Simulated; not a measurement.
## CuI: eigenvalues along the path

```
Cu I
1.0
     4.31000    0.00000    0.00000
    -2.15500    3.73257    0.00000
     0.00000    0.00000    7.16090
Cu I
2 2
Direct
  0.33333 0.66667 0.00000
  0.66667 0.33333 0.50000
  0.33333 0.66667 0.38500
  0.66667 0.33333 0.88500
```

Atoms are numbered in the order listed.

The geometry is COD entry 9008867, unchecked; take it as a test cell. The listed cell was then made from it by scaling, straining or moving an atom.

No spin–orbit coupling, which matters for the heavy atoms here.

These are results of DFT, PBEsol, all-electron LAPW, scalar-relativistic, not measurements.

Sampling and basis: a Γ-centred 11×11×6 k mesh, Fermi–Dirac smearing of 0.03 eV, basis error target 1 meV/atom, no spin polarisation.

Path points, in fractions of the reciprocal vectors: Γ (0.000, 0.000, 0.000), M (0.500, 0.000, 0.000), K (0.333, 0.333, 0.000), A (0.000, 0.000, 0.500), L (0.500, 0.000, 0.500), H (0.333, 0.333, 0.500). Levels in eV from the valence-band top; bands 27 to 51, counted from the lowest band of the run. The gap is 0.96 eV, direct at Γ.

```
# k(1/Å) point b27 b28 b29 b30 b31 b32 b33 b34 b35 b36 b37 b38 b39 b40 b41 b42 b43 b44 b45 b46 b47 b48 b49 b50 b51
0.000 Γ -13.91 -13.44 -5.34 -3.63 -3.63 -3.58 -3.58 -3.41 -1.82 -1.82 -1.72 -1.72 -1.66 -0.58 -0.58 -0.19 0.00 0.00 0.96 1.85 4.86 4.86 4.89 5.89 5.89
0.168 - -13.87 -13.41 -5.28 -3.80 -3.73 -3.64 -3.57 -3.41 -1.84 -1.83 -1.74 -1.72 -1.65 -0.83 -0.68 -0.39 -0.23 -0.08 1.46 2.26 4.54 5.03 5.06 5.73 6.16
0.337 - -13.76 -13.35 -5.12 -4.21 -4.11 -3.67 -3.55 -3.40 -1.89 -1.83 -1.77 -1.71 -1.63 -1.23 -0.91 -0.85 -0.39 -0.27 2.16 2.80 4.37 5.02 5.41 6.05 6.29
0.505 - -13.61 -13.28 -5.04 -4.62 -4.46 -3.70 -3.54 -3.42 -1.92 -1.82 -1.80 -1.71 -1.60 -1.50 -1.22 -1.16 -0.62 -0.50 2.59 2.78 4.39 4.96 5.61 6.46 6.77
0.673 - -13.46 -13.24 -5.28 -4.94 -4.32 -3.72 -3.54 -3.52 -1.92 -1.83 -1.79 -1.70 -1.67 -1.55 -1.51 -1.34 -0.84 -0.69 2.64 2.74 4.09 5.28 5.60 6.57 7.11
0.842 M -13.40 -13.23 -5.41 -5.06 -4.15 -3.72 -3.60 -3.54 -1.87 -1.84 -1.77 -1.72 -1.69 -1.69 -1.51 -1.40 -0.93 -0.76 2.60 2.75 3.96 5.53 5.58 6.39 7.25
0.939 - -13.39 -13.23 -5.38 -5.05 -4.14 -3.79 -3.63 -3.57 -1.87 -1.84 -1.78 -1.76 -1.68 -1.67 -1.50 -1.41 -0.96 -0.80 2.77 2.88 3.95 5.47 5.52 6.57 7.20
1.036 - -13.37 -13.23 -5.30 -5.00 -4.12 -3.94 -3.75 -3.61 -1.87 -1.86 -1.82 -1.80 -1.66 -1.64 -1.50 -1.40 -1.06 -0.88 3.19 3.23 3.88 5.40 5.50 6.88 7.07
1.133 - -13.34 -13.23 -5.18 -4.94 -4.24 -3.99 -3.91 -3.65 -1.89 -1.87 -1.84 -1.83 -1.64 -1.59 -1.50 -1.37 -1.17 -0.98 3.47 3.79 3.83 5.55 5.58 6.85 7.17
1.230 - -13.30 -13.24 -5.03 -4.90 -4.47 -4.06 -3.92 -3.72 -1.93 -1.87 -1.86 -1.85 -1.62 -1.53 -1.50 -1.31 -1.25 -1.10 3.47 4.00 4.17 5.86 5.95 6.59 7.22
1.328 K -13.27 -13.27 -4.91 -4.91 -4.59 -4.11 -3.82 -3.82 -1.94 -1.86 -1.86 -1.86 -1.62 -1.50 -1.50 -1.27 -1.23 -1.23 3.43 4.17 4.17 6.23 6.23 6.43 7.10
1.522 - -13.37 -13.23 -5.00 -4.97 -4.26 -4.13 -3.91 -3.61 -1.93 -1.85 -1.82 -1.80 -1.64 -1.59 -1.45 -1.44 -1.08 -0.99 3.64 3.71 4.17 5.48 5.77 6.35 6.76
1.716 - -13.53 -13.25 -4.96 -4.78 -4.39 -3.90 -3.71 -3.45 -1.92 -1.85 -1.79 -1.71 -1.58 -1.54 -1.48 -1.29 -0.77 -0.71 3.14 3.78 4.23 4.57 5.50 5.96 6.86
1.911 - -13.72 -13.33 -5.06 -4.31 -4.24 -3.70 -3.60 -3.40 -1.89 -1.84 -1.77 -1.71 -1.62 -1.30 -1.08 -0.96 -0.44 -0.41 2.44 3.19 4.21 4.97 5.39 5.59 6.66
2.105 - -13.86 -13.41 -5.26 -3.82 -3.81 -3.63 -3.58 -3.40 -1.85 -1.83 -1.74 -1.72 -1.65 -0.89 -0.72 -0.45 -0.25 -0.11 1.58 2.38 4.48 5.07 5.11 5.69 6.25
2.299 Γ -13.91 -13.44 -5.34 -3.63 -3.63 -3.58 -3.58 -3.41 -1.82 -1.82 -1.72 -1.72 -1.66 -0.58 -0.58 -0.19 0.00 0.00 0.96 1.85 4.86 4.86 4.89 5.89 5.89
2.387 - -13.90 -13.45 -5.30 -3.63 -3.63 -3.59 -3.59 -3.47 -1.82 -1.82 -1.72 -1.72 -1.65 -0.56 -0.56 -0.32 -0.02 -0.02 1.14 1.86 4.82 4.87 4.87 5.85 5.85
2.475 - -13.87 -13.49 -5.18 -3.63 -3.63 -3.62 -3.59 -3.59 -1.81 -1.81 -1.73 -1.73 -1.59 -0.58 -0.53 -0.53 -0.06 -0.06 1.51 1.91 4.67 4.91 4.91 5.72 5.72
2.563 - -13.82 -13.55 -4.99 -3.86 -3.62 -3.62 -3.60 -3.60 -1.80 -1.80 -1.74 -1.74 -1.50 -0.83 -0.47 -0.47 -0.13 -0.13 1.86 1.99 4.60 4.98 4.98 5.56 5.56
2.650 - -13.76 -13.62 -4.74 -4.15 -3.62 -3.62 -3.60 -3.60 -1.78 -1.78 -1.75 -1.75 -1.38 -1.04 -0.39 -0.39 -0.22 -0.22 2.07 2.08 4.74 5.08 5.08 5.38 5.38
2.738 A -13.69 -13.69 -4.45 -4.45 -3.61 -3.61 -3.61 -3.61 -1.76 -1.76 -1.76 -1.76 -1.23 -1.23 -0.31 -0.31 -0.31 -0.31 2.12 2.12 5.13 5.13 5.22 5.22 5.22
2.907 - -13.66 -13.66 -4.49 -4.49 -3.68 -3.68 -3.61 -3.61 -1.77 -1.77 -1.77 -1.77 -1.23 -1.23 -0.57 -0.57 -0.40 -0.40 2.53 2.53 4.56 4.56 5.45 5.45 5.54
3.075 - -13.57 -13.57 -4.67 -4.67 -3.76 -3.76 -3.62 -3.62 -1.78 -1.78 -1.77 -1.77 -1.27 -1.27 -0.95 -0.95 -0.61 -0.61 2.98 2.98 4.25 4.25 5.67 5.67 6.03
3.243 - -13.45 -13.45 -5.03 -5.03 -3.71 -3.71 -3.62 -3.62 -1.80 -1.80 -1.77 -1.77 -1.44 -1.44 -1.09 -1.09 -0.85 -0.85 2.80 2.80 4.17 4.17 6.34 6.34 6.66
3.412 - -13.35 -13.35 -5.34 -5.34 -3.63 -3.63 -3.62 -3.62 -1.79 -1.79 -1.75 -1.75 -1.63 -1.63 -1.11 -1.11 -1.03 -1.03 2.54 2.54 3.94 3.94 6.99 6.99 7.11
3.580 L -13.31 -13.31 -5.47 -5.47 -3.63 -3.63 -3.58 -3.58 -1.76 -1.76 -1.74 -1.74 -1.72 -1.72 -1.11 -1.11 -1.10 -1.10 2.45 2.45 3.82 3.82 7.06 7.06 7.27
3.677 - -13.31 -13.31 -5.45 -5.45 -3.74 -3.74 -3.52 -3.52 -1.78 -1.78 -1.74 -1.74 -1.70 -1.70 -1.19 -1.19 -1.07 -1.07 2.55 2.55 3.91 3.91 6.59 6.59 7.64
3.774 - -13.30 -13.30 -5.40 -5.40 -3.92 -3.92 -3.47 -3.47 -1.82 -1.82 -1.73 -1.73 -1.68 -1.68 -1.29 -1.29 -1.05 -1.05 2.78 2.78 4.17 4.17 6.06 6.06 7.77
3.871 - -13.28 -13.28 -5.32 -5.32 -4.12 -4.12 -3.44 -3.44 -1.86 -1.86 -1.72 -1.72 -1.64 -1.64 -1.39 -1.39 -1.04 -1.04 2.98 2.98 4.62 4.62 5.66 5.66 7.59
3.969 - -13.27 -13.27 -5.25 -5.25 -4.29 -4.29 -3.42 -3.42 -1.89 -1.89 -1.72 -1.72 -1.61 -1.61 -1.46 -1.46 -1.04 -1.04 3.09 3.09 4.98 4.98 5.55 5.55 7.47
4.066 H -13.26 -13.26 -5.23 -5.23 -4.36 -4.36 -3.41 -3.41 -1.90 -1.90 -1.72 -1.72 -1.59 -1.59 -1.49 -1.49 -1.04 -1.04 3.12 3.12 5.02 5.02 5.64 5.64 7.73
4.260 - -13.30 -13.30 -5.25 -5.25 -4.17 -4.17 -3.45 -3.45 -1.85 -1.85 -1.72 -1.72 -1.63 -1.63 -1.40 -1.40 -1.04 -1.04 3.11 3.11 4.92 4.92 5.58 5.58 6.74
4.455 - -13.40 -13.40 -5.09 -5.09 -3.91 -3.91 -3.55 -3.55 -1.80 -1.80 -1.75 -1.75 -1.51 -1.51 -1.22 -1.22 -0.99 -0.99 3.22 3.22 4.52 4.52 5.49 5.49 6.52
4.649 - -13.53 -13.53 -4.75 -4.75 -3.78 -3.78 -3.62 -3.62 -1.79 -1.79 -1.77 -1.77 -1.29 -1.29 -1.02 -1.02 -0.75 -0.75 3.27 3.27 4.14 4.14 5.39 5.39 6.41
4.843 - -13.65 -13.65 -4.50 -4.50 -3.69 -3.69 -3.61 -3.61 -1.77 -1.77 -1.77 -1.77 -1.23 -1.23 -0.63 -0.63 -0.43 -0.43 2.64 2.64 4.47 4.47 5.46 5.46 5.62
5.038 A -13.69 -13.69 -4.45 -4.45 -3.61 -3.61 -3.61 -3.61 -1.76 -1.76 -1.76 -1.76 -1.23 -1.23 -0.31 -0.31 -0.31 -0.31 2.12 2.12 5.13 5.13 5.22 5.22 5.22
```

Cost: the run behind this (4 atoms in its input) needed 2.6 min (wall time) on one thread of Intel Xeon Platinum 8488C (Sapphire Rapids), with a peak memory of 0.78 GiB. The command was `dft run input.yaml --threads 1 --pin off --max-ram 6144MiB --backend cpu --events-out ev --progress --plain --runs-dir out`. The host was shared with other jobs. The program was a development build.
